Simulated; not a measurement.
The system is ZrH2.

```
Zr H
1.0
     0.00000    2.40923    2.40923
     2.40923    0.00000    2.40923
     2.40923    2.40923    0.00000
Zr H
1 2
Direct
  0.00000 0.00000 0.00000
  0.25000 0.25000 0.25000
  0.75000 0.75000 0.75000
```

The cell is a database's computed one.

Base run:

```yaml
Program: an electronic-structure code
Functional: PBEsol
Potentials_or_basis: all-electron LAPW, scalar-relativistic
Cutoff: 225 eV (chosen from the basis error)
Basis_error_allowed: 0.002 eV/atom
k_mesh: 10 × 10 × 10
Occupations: fermi-dirac, width 0.05 eV
Spin: no spin polarisation
```

Its results: pressure -4.6 GPa.

**Question.** The run is repeated on the same cell with these changes: functional from PBEsol to r2SCAN. What comes out?

**Answer.** Pressure -1.6 GPa.

Cost: of two timed runs behind this (inputs of 3 atoms), the shorter took 3.1 s of wall time and the longer 4 s, on 2 threads of Intel Xeon Platinum 8488C (Sapphire Rapids). The hosts were shared, so the times are rough. The program was a development build.
